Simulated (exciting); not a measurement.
# LaAg (Pm-3m) in exciting: reference runs

How does LaAg come out in PBEsol? The cell is run as given.

Everything below comes from runs of exciting sodium. Logs are shortened: lines on timing, memory, paths and dates and some standing lists are left out, and cuts for length are marked.

### 1 Starting point

Symmetry: Pm-3m, No. 221, cubic system. Conventional cell: a = 3.760 Å, b = 3.760 Å, c = 3.760 Å, α = 90.00°, β = 90.00°, γ = 90.00°. Around La (site symmetry m-3m) lie 8 Ag at 3.26 Å. Ag (site symmetry m-3m) has 8 La at 3.26 Å as nearest neighbours.

### 2 Single point, PBEsol

File input.xml:

```xml
<input>
  <title>LaAg</title>
  <structure speciespath="./" tshift="false">
    <crystal scale="1">
      <basevect>7.105370228593 0.000000000000 0.000000000000</basevect>
      <basevect>0.000000000000 7.105370228593 0.000000000000</basevect>
      <basevect>0.000000000000 0.000000000000 7.105370228593</basevect>
    </crystal>
    <species speciesfile="La.xml" rmt="2.3">
      <atom coord="0.500000000000 0.500000000000 0.500000000000"/>
    </species>
    <species speciesfile="Ag.xml" rmt="2.3">
      <atom coord="0.000000000000 0.000000000000 0.000000000000"/>
    </species>
  </structure>
  <groundstate do="fromscratch" ngridk="7 7 7" rgkmax="9.5" gmaxvr="14" lmaxapw="10" lmaxmat="10" lmaxvr="8" xctype="GGA_PBE_SOL" stype="Fermi Dirac" swidth="0.00183747" nempty="20" ValenceRelativity="iora*" epsengy="1e-05" epspot="1e-05" maxscl="60" tforce="true" outputlevel="normal"/>
</input>
```

Potentials or basis: all-electron LAPW+lo, shipped species files, valence relativity iora*.

Started as:

```sh
OMP_NUM_THREADS=1 exciting_smp
```

INFO.OUT:

```text
================================================================================
EXCITING SODIUM started
[... 10 lines left out ...]

 Lattice vectors (cartesian) :
      7.1053702286      0.0000000000      0.0000000000
      0.0000000000      7.1053702286      0.0000000000
      0.0000000000      0.0000000000      7.1053702286

 Reciprocal lattice vectors (cartesian) :
      0.8842868288      0.0000000000      0.0000000000
      0.0000000000      0.8842868288      0.0000000000
      0.0000000000      0.0000000000      0.8842868288

 Unit cell volume                           :     358.7237541033
 Brillouin zone volume                      :       0.6914797546

 Species :    1 (La)
     parameters loaded from                 :    La.xml
     name                                   :    lanthanum
     nuclear charge                         :     -57.00000000
     electronic charge                      :      57.00000000
     atomic mass                            :  253209.23640000
     muffin-tin radius                      :       2.30000000
     # of radial points in muffin-tin       :     450

     atomic positions (lattice) :
       1 :   0.50000000  0.50000000  0.50000000

 Species :    2 (Ag)
     parameters loaded from                 :    Ag.xml
     name                                   :    silver
     nuclear charge                         :     -47.00000000
     electronic charge                      :      47.00000000
     atomic mass                            :  196631.69970000
     muffin-tin radius                      :       2.30000000
     # of radial points in muffin-tin       :     400

     atomic positions (lattice) :
       1 :   0.00000000  0.00000000  0.00000000

 Total number of atoms per unit cell        :       2

 Spin treatment                             :    spin-unpolarised

 Number of Bravais lattice symmetries       :      48
 Number of crystal symmetries               :      48

 k-point grid                               :       7    7    7
 Total number of k-points                   :      20
 k-point set is reduced with crystal symmetries

 R^MT_min * |G+k|_max (rgkmax)              :       9.50000000
 Species with R^MT_min                      :       1 (La)
 Maximum |G+k| for APW functions            :       4.13043478
 Maximum |G| for potential and density      :      14.00000000

 G-vector grid sizes                        :      32    32    32
 Total number of G-vectors                  :   16663

 Maximum angular momentum used for
     APW functions                          :      10
     computing H and O matrix elements      :      10
     potential and density                  :       8
     inner part of muffin-tin               :       2

 Total nuclear charge                       :    -104.00000000
 Total electronic charge                    :     104.00000000
 Total core charge                          :      74.00000000
 Total valence charge                       :      30.00000000

 Number of empty states                     :      20
 Total number of valence states             :      36

 Maximum Hamiltonian size                   :     467
 Maximum number of plane-waves              :     441
 Total number of local-orbitals             :      26

 Exchange-correlation type                  :      22
     PBEsol, Phys. Rev. Lett. 100, 136406 (2008)
     Generalised gradient approximation (GGA)

 Smearing scheme                            :    Fermi-Dirac
 Smearing width                             :       0.00183747

 Using multisecant Broyden potential mixing
[... 6 lines left out ...]
* Groundstate module started                                                   *
********************************************************************************
 Output level for this task is set to normal

++++++++++++++++++++++++++++++++++++++++++++++++++++++++++++++++++++++++++++++++
[... 5 lines left out ...]
+ SCF iteration number :    1                                                  +
++++++++++++++++++++++++++++++++++++++++++++++++++++++++++++++++++++++++++++++++
 Total energy                               :    -13792.44387556
 _______________________________________________________________
 Fermi energy                               :         0.34684185
 Kinetic energy                             :     14659.14426127
 Coulomb energy                             :    -28104.37958819
 Exchange energy                            :      -340.83475523
 Correlation energy                         :        -6.37379341

 DOS at Fermi energy (states/Ha/cell)       :        78.69610112

 Electron charges :
     core                                   :        74.00000000
     core leakage                           :         0.00328396
     valence                                :        30.00000000
     interstitial                           :         5.90632192
     charge in muffin-tin spheres :
                  atom     1    La          :        53.36004980
                  atom     2    Ag          :        44.73362828
     total charge in muffin-tins            :        98.09367808
     total charge                           :       104.00000000

++++++++++++++++++++++++++++++++++++++++++++++++++++++++++++++++++++++++++++++++
+ SCF iteration number :    2                                                  +
++++++++++++++++++++++++++++++++++++++++++++++++++++++++++++++++++++++++++++++++
 Total energy                               :    -13810.30205842
 _______________________________________________________________
 Fermi energy                               :         0.34612499
 Kinetic energy                             :     14649.39651839
 Coulomb energy                             :    -28111.91716480
 Exchange energy                            :      -341.40179449
 Correlation energy                         :        -6.37961752

 DOS at Fermi energy (states/Ha/cell)       :        61.30990610

 Electron charges :
     core                                   :        74.00000000
     core leakage                           :         0.00330610
     valence                                :        30.00000000
     interstitial                           :         5.50774992
     charge in muffin-tin spheres :
                  atom     1    La          :        53.18229748
                  atom     2    Ag          :        45.30995260
     total charge in muffin-tins            :        98.49225008
     total charge                           :       104.00000000
[... 354 lines left out ...]
++++++++++++++++++++++++++++++++++++++++++++++++++++++++++++++++++++++++++++++++
+ SCF iteration number :   15                                                  +
++++++++++++++++++++++++++++++++++++++++++++++++++++++++++++++++++++++++++++++++
 Total energy                               :    -13809.20704933
 _______________________________________________________________
 Fermi energy                               :         0.34976046
 Kinetic energy                             :     14649.60734166
 Coulomb energy                             :    -28111.06226343
 Exchange energy                            :      -341.37272025
 Correlation energy                         :        -6.37940731

 DOS at Fermi energy (states/Ha/cell)       :        66.67165432

 Electron charges :
     core                                   :        74.00000000
     core leakage                           :         0.00327707
     valence                                :        30.00000000
     interstitial                           :         5.49984713
     charge in muffin-tin spheres :
                  atom     1    La          :        53.24493432
                  atom     2    Ag          :        45.25521855
     total charge in muffin-tins            :        98.50015287
     total charge                           :       104.00000000

 RMS change in effective potential (target) :  0.523804E-09  ( 0.100000E-04)
 Absolute change in total energy   (target) :  0.659169E-06  ( 0.100000E-04)
 Charge distance                   (target) :  0.251616E-09  ( 0.100000E-04)
 Abs. change in max-nonIBS-force   (target) :   0.00000      ( 0.500000E-04)

++++++++++++++++++++++++++++++++++++++++++++++++++++++++++++++++++++++++++++++++
| Convergency criteria checked for the last 2 iterations                       +
| Convergence targets achieved. Performing final SCF iteration                 +
++++++++++++++++++++++++++++++++++++++++++++++++++++++++++++++++++++++++++++++++
 Total energy                               :    -13809.20704922
 _______________________________________________________________
 Fermi energy                               :         0.34976046
 Kinetic energy                             :     14649.60734171
 Coulomb energy                             :    -28111.06226338
 Exchange energy                            :      -341.37272024
 Correlation energy                         :        -6.37940731

 DOS at Fermi energy (states/Ha/cell)       :        66.67165527

 Electron charges :
     core                                   :        74.00000000
     core leakage                           :         0.00327707
     valence                                :        30.00000000
     interstitial                           :         5.49984713
     charge in muffin-tin spheres :
                  atom     1    La          :        53.24493432
                  atom     2    Ag          :        45.25521855
     total charge in muffin-tins            :        98.50015287
     total charge                           :       104.00000000

++++++++++++++++++++++++++++++++++++++++++++++++++++++++++++++++++++++++++++++++
+ Self-consistent loop stopped                                                 +
++++++++++++++++++++++++++++++++++++++++++++++++++++++++++++++++++++++++++++++++
 STATE.OUT is written

--------------------------------------------------------------------------------
- Writing atomic positions and forces                                          -
--------------------------------------------------------------------------------

 Atomic positions (lattice) :
 atom     1  La  :     0.50000000    0.50000000    0.50000000
 atom     2  Ag  :     0.00000000    0.00000000    0.00000000

 Total atomic forces including IBS (cartesian) :
 atom     1  La  :     0.00000000    0.00000000    0.00000000
 atom     2  Ag  :    -0.00000000   -0.00000000   -0.00000000

 Atomic force components including IBS (cartesian) :
 atom     1  La  :     0.00000000    0.00000000    0.00000000   HF force
                 :    -0.00000000   -0.00000000   -0.00000000   core correction
                 :     0.00000000    0.00000000    0.00000000   IBS correction
 atom     2  Ag  :    -0.00000000   -0.00000000    0.00000000   HF force
                 :     0.00000000    0.00000000    0.00000000   core correction
                 :     0.00000000   -0.00000000   -0.00000000   IBS correction

********************************************************************************
* Groundstate module stopped                                                   *
********************************************************************************

--------------------------------------------------------------------------------
- CAUTION! Warnings have been written in file WARNING.OUT !                    -
--------------------------------------------------------------------------------
================================================================================
| EXCITING SODIUM stopped                                                      =
================================================================================
```

Run time: 100 s. Hardware: 1 thread of Arm Neoverse V2, shared host; peak memory 0.14 GiB.

What came out:

| Quantity | Value |
| --- | --- |
| Free energy | -375767.6875 eV |
| Band gap on the k mesh | none (metal or under the smearing width) |
| All electrons inside the program's atomic spheres | La 53.24; Ag 45.26 (radii La 2.3, Ag 2.3 bohr) |

Caveat: the log's total energy holds no entropy term; the free energy is that total less TS from the occupations. Spin-orbit coupling is left out, which matters for the levels of La.
